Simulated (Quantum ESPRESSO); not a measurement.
# Mo2C (P-3m1) in Quantum ESPRESSO: notebook

One crystal, Mo2C, is run at these levels: PBEsol, PBEsol+U; tasks: single point.

Program: Quantum ESPRESSO 7.5. These are calculated values, not measurements. Logs are shortened: lines on timing, memory, paths and dates and some standing lists are left out, and cuts for length are marked.

**1. The crystal as given**

Symmetry: P-3m1, No. 164, trigonal system. The conventional cell has a = 3.056 Å, b = 3.056 Å, c = 4.639 Å, α = 90.00°, β = 90.00°, γ = 120.00°. Mo (site symmetry 3m) is surrounded by 3 C at 2.11 Å. C (site symmetry -3m) has 6 Mo at 2.11 Å as nearest neighbours.

The cell comes from a database or a generator and needn't be the stable form of this composition.

**2. Single point, PBEsol**

pw.in

```
&CONTROL
  calculation = 'scf'
  prefix = 'pwscf'
  outdir = './tmp'
  pseudo_dir = './pseudo'
  tprnfor = .true.
  tstress = .true.
  disk_io = 'nowf'
/
&SYSTEM
  ibrav = 0
  nat = 3
  ntyp = 2
  ecutwfc = 45
  ecutrho = 360
  nbnd = 24
  occupations = 'smearing'
  smearing = 'fd'
  degauss = 0.00367493
/
&ELECTRONS
  conv_thr = 6d-10
  electron_maxstep = 120
  mixing_beta = 0.5
/
ATOMIC_SPECIES
Mo    95.9500 mo_pbesol_v1.uspp.F.UPF
C     12.0110 c_pbesol_v1.2.uspp.F.UPF
CELL_PARAMETERS bohr
   5.7750969593    0.0000000000    0.0000000000
  -2.8875484796    5.0013806760    0.0000000000
   0.0000000000    0.0000000000    8.7663579505
ATOMIC_POSITIONS bohr
Mo     2.8875484799    1.6671268918    6.5767984884
Mo    -0.0000000003    3.3342537842    2.1895594621
C      0.0000000000    0.0000000000    4.3831789752
K_POINTS automatic
10 10 6 0 0 0
```

Potentials or basis: GBRV 1.5 PBEsol.

Launch:

```sh
$ OMP_NUM_THREADS=1 mpirun -n 2 pw.x -nk 2 -in pw.in > pw.out
```

pw.out:

```text
This program is part of the open-source Quantum ESPRESSO suite
     for quantum simulation of materials; please cite
[... 13 lines left out ...]
     --------------------
     sticks:   dense  smooth     PW     G-vecs:    dense   smooth      PW
     Sum         835     421    121                29195    10393    1761

     Using Slab Decomposition

     bravais-lattice index     =            0
     lattice parameter (alat)  =       5.7751  a.u.
     unit-cell volume          =     253.2027 (a.u.)^3
     number of atoms/cell      =            3
     number of atomic types    =            2
     number of electrons       =        32.00
     number of Kohn-Sham states=           24
     kinetic-energy cutoff     =      45.0000  Ry
     charge density cutoff     =     360.0000  Ry
     scf convergence threshold =      6.0E-10
     mixing beta               =       0.5000
     number of iterations used =            8  plain     mixing
     Exchange-correlation= SLA  PW   PSX  PSC
                           (   1   4  10   8   0   0   0)

     celldm(1)=   5.775097  celldm(2)=   0.000000  celldm(3)=   0.000000
     celldm(4)=   0.000000  celldm(5)=   0.000000  celldm(6)=   0.000000

     crystal axes: (cart. coord. in units of alat)
               a(1) = (   1.000000   0.000000   0.000000 )
               a(2) = (  -0.500000   0.866025   0.000000 )
               a(3) = (   0.000000   0.000000   1.517959 )

     reciprocal axes: (cart. coord. in units 2 pi/alat)
               b(1) = (  1.000000  0.577350 -0.000000 )
               b(2) = (  0.000000  1.154701  0.000000 )
               b(3) = (  0.000000 -0.000000  0.658780 )

     PseudoPot. # 1 for Mo read from file:
     mo_pbesol_v1.uspp.F.UPF
     Pseudo is Ultrasoft + core correction, Zval = 14.0
     Generated by new atomic code, or converted to UPF format
     Using radial grid of  889 points,  6 beta functions with:
                l(1) =   0
                l(2) =   0
                l(3) =   1
                l(4) =   1
                l(5) =   2
                l(6) =   2
     Q(r) pseudized with  6 coefficients,  rinner =    1.000   1.000   1.000
                                                       1.000   1.000

     PseudoPot. # 2 for C  read from file:
     c_pbesol_v1.2.uspp.F.UPF
     Pseudo is Ultrasoft + core correction, Zval =  4.0
     Generated by new atomic code, or converted to UPF format
     Using radial grid of  721 points,  4 beta functions with:
                l(1) =   0
                l(2) =   0
                l(3) =   1
                l(4) =   1
     Q(r) pseudized with  8 coefficients,  rinner =    1.100   1.100   1.100

     atomic species   valence    mass     pseudopotential
     Mo               14.00    95.95000     Mo( 1.00)
     C                 4.00    12.01100     C ( 1.00)

     12 Sym. Ops., with inversion, found

   Cartesian axes

     site n.     atom                  positions (alat units)
         1        Mo     tau(   1) = (   0.5000000   0.2886751   1.1388204  )
         2        Mo     tau(   2) = (  -0.0000000   0.5773503   0.3791381  )
         3        C      tau(   3) = (   0.0000000   0.0000000   0.7589793  )

     number of k points=    72  Fermi-Dirac smearing, width (Ry)=  0.0037
                       cart. coord. in units 2pi/alat
        k(    1) = (   0.0000000   0.0000000   0.0000000), wk =   0.0033333
        k(    2) = (   0.0000000   0.0000000   0.1097966), wk =   0.0066667
        k(    3) = (   0.0000000   0.0000000   0.2195932), wk =   0.0066667
        k(    4) = (   0.0000000   0.0000000  -0.3293898), wk =   0.0033333
        k(    5) = (   0.0000000   0.1154701   0.0000000), wk =   0.0200000
        k(    6) = (   0.0000000   0.1154701   0.1097966), wk =   0.0200000
[... 64 lines left out ...]
        k(   71) = (  -0.2000000   0.4618802  -0.1097966), wk =   0.0400000
        k(   72) = (  -0.2000000   0.4618802  -0.2195932), wk =   0.0400000

     Dense  grid:    29195 G-vectors     FFT dimensions: (  36,  36,  54)

     Smooth grid:    10393 G-vectors     FFT dimensions: (  25,  25,  40)

     Initial potential from superposition of free atoms

     starting charge      31.9980, renormalised to      32.0000
     Starting wfcs are   30 randomized atomic wfcs

     Self-consistent Calculation

     iteration #  1     ecut=    45.00 Ry     beta= 0.50
     Davidson diagonalization with overlap
     ethr =  1.00E-02,  avg # of iterations =  2.8

     total energy              =    -289.95440575 Ry
     estimated scf accuracy    <       0.54214268 Ry
[... 57 lines left out ...]
     iteration # 10     ecut=    45.00 Ry     beta= 0.50
     Davidson diagonalization with overlap
     ethr =  2.04E-12,  avg # of iterations =  2.0

     End of self-consistent calculation

          k = 0.0000 0.0000 0.0000 (  1303 PWs)   bands (ev):

   -41.5532 -41.3872 -16.1374 -15.4185 -15.4185 -15.2697 -15.2697 -15.1170
     6.9179  12.7019  14.9315  14.9315  17.4712  18.6629  18.6980  18.6980
    18.8955  18.8955  20.5031  20.5031  21.9803  26.8485  26.8485  27.6245
[... 111 lines left out ...]
   -41.4163 -41.4104 -16.0389 -15.9925 -15.4815 -15.4399 -15.3875 -15.3625
     7.9027  12.9176  14.5474  15.1429  16.3660  17.6399  18.3208  19.4956
    20.6416  21.1891  21.5404  21.7319  23.6863  26.5000  28.0461  28.9290

          k = 0.0000-0.5774 0.0000 (  1308 PWs)   bands (ev):

   -41.4348 -41.3799 -15.9974 -15.7965 -15.7061 -15.6156 -15.3796 -15.3266
     8.0334  12.9187  14.6340  14.8921  15.1218  17.2781  18.6949  21.1012
    21.9363  22.4561  22.5251  22.7926  23.1343  23.5845  27.1465  28.7279

          k = 0.0000-0.5774 0.1098 (  1302 PWs)   bands (ev):

   -41.4311 -41.3835 -16.0437 -15.8557 -15.6259 -15.5971 -15.3500 -15.3460
     8.0087  12.8812  14.7311  14.7477  15.4469  17.4464  18.6562  20.8721
    21.5079  22.0319  22.1932  22.7165  23.0124  24.6515  27.5116  28.2675

          k = 0.0000-0.5774 0.2196 (  1286 PWs)   bands (ev):

   -41.4211 -41.3934 -16.0875 -15.9704 -15.5470 -15.4834 -15.3977 -15.3259
     7.9619  12.8125  14.5525  15.0069  16.0246  17.8020  18.5869  19.9817
    21.1466  21.4330  22.0597  22.5923  22.7397  25.9233  27.7300  28.3639

          k = 0.0000-0.5774-0.3294 (  1296 PWs)   bands (ev):

   -41.4095 -41.4050 -16.0794 -16.0436 -15.4948 -15.4510 -15.3844 -15.3560
     7.9397  12.7776  14.4945  15.1582  16.3034  18.1162  18.4865  19.5548
    20.6361  21.4759  21.9949  22.5553  22.5777  26.4708  27.5701  28.9931

          k = 0.1000 0.1732 0.0000 (  1280 PWs)   bands (ev):
[... 283 lines left out ...]
   -41.4212 -41.3934 -16.0013 -15.8969 -15.6853 -15.5435 -15.4075 -15.2870
     8.0274  13.5099  14.0980  14.8091  16.9842  17.1923  17.8195  19.0786
    20.7189  21.5975  22.4264  22.6503  23.8418  25.6637  28.2009  29.0659

     the Fermi energy is    19.9322 ev

!    total energy              =    -290.18285634 Ry
     estimated scf accuracy    <          4.9E-11 Ry
     smearing contrib. (-TS)   =      -0.00117537 Ry
     internal energy E=F+TS    =    -290.18168097 Ry

     The total energy is F=E-TS. E is the sum of the following terms:
     one-electron contribution =     -40.33119592 Ry
     hartree contribution      =      39.61185863 Ry
     xc contribution           =     -42.05064705 Ry
     ewald contribution        =    -247.41169663 Ry

     convergence has been achieved in  10 iterations

     Forces acting on atoms (cartesian axes, Ry/au):

     atom    1 type  1   force =    -0.00000000    0.00000000   -0.00527918
     atom    2 type  1   force =     0.00000000    0.00000000    0.00527918
     atom    3 type  2   force =     0.00000000    0.00000000    0.00000000

     Total force =     0.007466     Total SCF correction =     0.000033

     Computing stress (Cartesian axis) and pressure

          total   stress  (Ry/bohr**3)                   (kbar)     P=      -66.29
  -0.00049699   0.00000000   0.00000000          -73.11        0.00        0.00
   0.00000000  -0.00049699   0.00000000            0.00      -73.11        0.00
   0.00000000   0.00000000  -0.00035796            0.00        0.00      -52.66

=------------------------------------------------------------------------------=
   JOB DONE.
=------------------------------------------------------------------------------=
```

Run time: 36 s. Hardware: 2 MPI ranks of Intel Xeon at 2.50GHz (Skylake/Cascade Lake), shared host; peak memory 0.26 GiB.

Results:

| Item | Value |
| --- | --- |
| Free energy | -3948.1389 eV |
| Pressure | -6.6 GPa |
| Largest force | 0.136 eV/Å |
| Band gap on the k mesh | none (metal or under the smearing width) |

Forces in eV/Å, atoms in the order of the input:
```
Mo   0.000  0.000 -0.136
Mo   0.000  0.000  0.136
C    0.000  0.000  0.000
```

Stress tensor (GPa, compression positive):
```
-7.31  0.00  0.00
 0.00 -7.31  0.00
 0.00  0.00 -5.27
```

**3. Single point, PBEsol+U**

pw.in, as its differences from that of step 2:

```diff
@@ -15,3 +15,3 @@
   ecutrho = 360
-  nbnd = 24
+  nbnd = 27
   occupations = 'smearing'
@@ -23,3 +23,3 @@
   electron_maxstep = 120
-  mixing_beta = 0.5
+  mixing_beta = 0.3
 /
@@ -38 +38,3 @@
 10 10 6 0 0 0
+HUBBARD {ortho-atomic}
+U Mo-4d 1.0
```

Potentials or basis: GBRV 1.5 PBEsol.

Launch:

```sh
$ OMP_NUM_THREADS=1 mpirun -n 2 pw.x -nk 2 -in pw.in > pw.out
```

It took 52 s on 2 MPI ranks of Intel Xeon at 2.50GHz (Skylake/Cascade Lake), shared host; peak memory 0.28 GiB.

It converged, with:

```
Free energy            : -3945.6490 eV
Pressure               : -6.5 GPa
Largest force          : 0.127 eV/Å
Band gap on the k mesh : none (metal or under the smearing width)
```

Forces on the atoms (eV/Å):
```
Mo   0.000  0.000 -0.127
Mo   0.000  0.000  0.127
C    0.000  0.000  0.000
```

Stress tensor (GPa, compression positive):
```
-7.14  0.00  0.00
 0.00 -7.14  0.00
 0.00  0.00 -5.23
```

Levels at points of the mesh, in eV from the Fermi level:
```tsv
k point	band 14	band 15	band 16	band 17	band 18	band 19
(0.00, 0.00, 0.00)	-1.26	-1.23	-1.23	-1.06	-1.06	0.58
(0.00, 0.00, -0.50)	-2.05	-2.05	-2.01	0.72	0.72	1.36
(0.00, -0.50, 0.00)	-2.67	-1.25	1.18	1.98	2.52	2.60
(0.00, -0.50, -0.50)	-1.84	-1.46	-0.40	0.71	1.56	2.07
```

Eigenvalues of the final occupation matrices:
| site | spin | trace | eigenvalues |
| --- | --- | --- | --- |
| Mo 1 4d | each | 2.40 | 0.45 0.45 0.47 0.51 0.51 |
| Mo 2 4d | each | 2.40 | 0.45 0.45 0.47 0.51 0.51 |

Caveat: U without spin polarisation on a metal has little footing; the U is typed as a test and isn't derived for this compound.
